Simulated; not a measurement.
Runs of the program on NiS. The structure is hexagonal, space group P6_3/mmc (No. 194). The conventional cell has a = 3.425 Å, b = 3.425 Å, c = 5.340 Å, α = 90.00°, β = 90.00°, γ = 120.00°. Ni (site symmetry -3m) has 6 S at 2.39 Å and 2 Ni at 2.67 Å as nearest neighbours. S (site symmetry -6m2) is surrounded by 6 Ni at 2.39 Å.

```csv
level,U,hubbard projectors,double counting,gap on the mesh (eV),pressure (GPa),moment (μB)
PBEsol+U,Ni d U = 1 eV,ortho-atomic (the default),fll (the default),none,-6.0,0.00
PBEsol,-,-,-,none,(b),0.00
PBEsol+U,Ni d U = 2 eV,ortho-atomic (the default),fll (the default),-,(a),0.00
PBEsol+U,Ni d U = 3 eV,ortho-atomic (the default),fll (the default),0.32,-0.8,0.00
```

Alike in all rows: task band structure; potentials or basis built-in PAW; spin collinear, ferromagnetic start; cell as given; k mesh 9 × 9 × 5; cutoff (eV) 420; smearing fermi-dirac 0.05 eV.

Problem. Estimate the missing entries.

Solution. (a) -3.1; (b) -8.5.

Caveats: the PAW data sets come from PBE, with cores solved anew for the run's functional, which leaves a small shift of forces and pressure; the starting moments weren't kept; the magnetic or orbital state may not be the lowest (some runs); the k mesh misses the band edges, so the gap on the mesh is wider than the one along the path (some runs).

A gap of «none» marks a metal or a gap under the smearing width.

Wall times with 4 atoms in the input: PBEsol band structure, 16 s; PBEsol+U band structure (3 runs), 57 s to 1.7 min each. They ran on 2 threads of Arm Neoverse V1. Launch command: `dft run input.yaml --threads 2 --pin off --max-ram 5632MiB --backend cpu --events-out ev --progress --plain --runs-dir out`. The times give a sense of scale, and aren't a controlled comparison. The hosts were shared with other jobs. The program was a development build.
